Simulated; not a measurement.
**Conduction electrons in In (I4/mmm)**

```
In
1.0
    -1.62225    1.62225    2.49649
     1.62225   -1.62225    2.49649
     1.62225    1.62225   -2.49649
In
1
Direct
  0.00000 0.00000 0.00000
```

The conventional cell has a = 3.244 Å, b = 3.244 Å, c = 4.993 Å, α = 90.00°, β = 90.00°, γ = 90.00°. Around In (atom 1) lie 12 In at 3.24 to 3.39 Å.

Computed, not measured; unless marked otherwise by r²SCAN, all-electron LAPW, scalar-relativistic. k mesh 14×14×14, fine mesh 24×24×24, Fermi-Dirac smearing of 0.080 eV, basis error target 1 meV/atom. The cell was relaxed by PAW under this functional.

Levels and slopes are solved on a 24×24×24 mesh, and each state is taken as quadratic over its cell.

**Question.** What is the density of states at the Fermi level, and which bare Sommerfeld coefficient follows?

**Answer.** N(E_F) = 0.405 states/eV/atom (both spins), so γ = (π²/3) k_B² N(E_F) = 0.956 mJ/(mol-atom K²) without electron-phonon or spin-fluctuation enhancement.

**Question.** What Drude plasma energy and σ/τ do the band velocities give?

**Answer.** (ħω_p,α)² = (e²/ε₀VN_k) Σ_nkσ (∂E/∂k_α)² δ(E − E_F) gives ħω_p = (10.58, 10.58, 10.85) eV along x, y, z, and σ/τ = ε₀ω_p² = 22.9×10²⁰ Ω⁻¹m⁻¹s⁻¹ along x. Weighted by the density of states, the mean Fermi speed is 1.64×10⁶ m/s; the surface has an area of 20.7 Å⁻² for each spin direction.

**Question.** Which bands cross the Fermi level, and what do they carry?

**Answer.** 

| band | filled part | N (states/eV/cell) | speed (10⁶ m/s) | 5th to 95th percentile | area (Å⁻²) | filling |
| --- | --- | --- | --- | --- | --- | --- |
| 1 | 0.49 | 0.341 | 1.71 | 0.98 to 2.00 | 18.1 | partly filled |
| 2 | 0.01 | 0.0647 | 1.27 | 0.67 to 1.83 | 2.55 | nearly empty |

**Question.** Map the plane k₃ = 0 of the mesh: how many bands lie under the Fermi level at each point, counted from the least on the plane?

**Answer.** k₁ runs to the right and k₂ upwards, each from −½ to ½ with 0 in the middle (the axes needn't be at right angles):
```
110000011111111111111111
100000000111111111111111
000000000001111111111111
000000000000001111111111
100000000000000000001111
100000000000000000001111
110000000000000000001111
110000000000000000001111
111000000000000000001111
111000000000000000001111
111100000000000000000111
111100000000000000000111
111100000000000000000111
111110000000000000000011
111110000000000000000011
111110000000000000000001
111110000000000000000001
111110000000000000000000
111110000000000000000000
011111111110000000000000
011111111111110000000000
111111111111111100000000
111111111111111111000001
111001111111111111110011
```

**Question.** On PAW files the program sums the optical response inside the mesh cells, interband lines and its own Drude term. Where does ε₁ rise through zero (a sharp plasmon if ε₂ is small there), and how much light is reflected?

**Answer.** 

| Property | Result |
| --- | --- |
| Fine mesh | 24, 24, 24 |
| Window top | 20 eV |
| Line width | 0.1 eV |
| Drude damping | 0.1 eV |
| ε₁ rises through zero at x | 11.07 eV |
| ε₂ there x | 0.07 |
| ε₁ rises through zero at z | 11.04 eV |
| ε₂ there z | 0.06 |
| Plasma energy (x, y, z) | 10.55, 10.55, 10.88 eV |
| Reflectivity at 1 eV, x-polarised | 0.9237 |
| Reflectivity at 2 eV, x-polarised | 0.9014 |
| Reflectivity at 3 eV, x-polarised | 0.8976 |

The plasma energy here is the program's own sum at the run's smearing; it differs from the value above by up to 0 %, through mesh and smearing.

**Question.** What does PAW give for the same cell?

**Answer.** N(E_F) = 0.405 states/eV/atom and ħω_p,x = 10.58 eV.

Keep in mind: filled d bands lie too high at this level, so their transitions start too early; these sums move with the mesh, by several per cent and more for small sheets; frozen-core PAW files fitted under PBE, their cores solved anew for the functional of the run.

Run times: of two timed runs behind this (r2SCAN band structure), the shorter needed 3.4 min of wall time and the longer 4.4 min, on one thread of Arm Neoverse V2. Launch command: `dft run input.yaml --threads 1 --pin off --max-ram 3072MiB --backend cpu --events-out ev --progress --plain --runs-dir out`. The hosts were shared, and the program was a development build.
